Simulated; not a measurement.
What does this script print? It uses the program's Python interface.

Input file `gese.xyz`:
```text
2
Lattice="0.0 2.80845366 2.80845366 2.80845366 0.0 2.80845366 2.80845366 2.80845366 0.0" Properties=species:S:1:pos:R:3 pbc="T T T"
Ge    0.00000000    0.00000000    0.00000000
Se    2.80845366    2.80845366    2.80845366
```

Script `run_kconv.py`:
```python
'''k-point test for GeSe.'''

import dft as az
import pandas as pd

structure = az.Crystal.from_extxyz('gese.xyz')

model = (
    structure.calculation()
    .functional('pbe')
    .occupations('fixed')
    .scf(tolerance=1e-08)
    .band_table()
)

rows = []
for value in [(2, 2, 2), (3, 3, 3), (4, 4, 4), (6, 6, 6), (7, 7, 7), (9, 9, 9)]:
    report = model.kpoints(mesh=value).run().report
    rows.append((value, report['free_energy_ev'] / len(report['lattice']['sites']), report['n_iterations'], report['gap_by_band_count_ev'], report['n_kpoints']))

table = pd.DataFrame(rows, columns=['mesh', 'F/atom (eV)', 'iterations', 'gap by band count (eV)', 'k-points'])
print(table.round(5).to_string(index=False))

# the last row is the reference
for row in rows[:-1]:
    shift = 1000 * (row[1] - rows[-1][1])
    print(f'{row[0]}: {shift:+.2f} meV/atom' + ('  (within 1 meV)' if abs(shift) < 1 else ''))
```

```console
$ python run_kconv.py
DeckWarning: basis.ecutwfc = 420 eV, auto-derived from the records' recommended cutoffs: set by Ge (normal level)
     mesh  F/atom (eV)  iterations  gap by band count (eV)  k-points
(2, 2, 2)  -4881.19082           7                 0.21541         3
(3, 3, 3)  -4882.30625           7                 1.99219         4
(4, 4, 4)  -4882.24636           8                 0.13035         8
(6, 6, 6)  -4882.24536           7                 0.13566        16
(7, 7, 7)  -4882.24556           8                 0.82921        20
(9, 9, 9)  -4882.24398           8                 0.64828        35
(2, 2, 2): +1053.16 meV/atom
(3, 3, 3): -62.27 meV/atom
(4, 4, 4): -2.38 meV/atom
(6, 6, 6): -1.38 meV/atom
(7, 7, 7): -1.58 meV/atom
```
(Warnings from the package without file and line.)

Notes:
- Along an axis with an odd division the mesh misses the point at one half; a gap read on a finite mesh is an upper bound on this functional's gap.
- Semilocal gaps usually lie well under measured ones.
- The structure comes from a database of computed cells and needn't be a stable or known phase.
- Gaps and levels are Kohn-Sham values on a finite set of k-points, without spin-orbit coupling.
- Shifts are counted from the finest mesh, which is itself no proven limit.
- Cost: of the order of 5 core-seconds.

(Lines on the test bed's own set-up are left out of the output.)
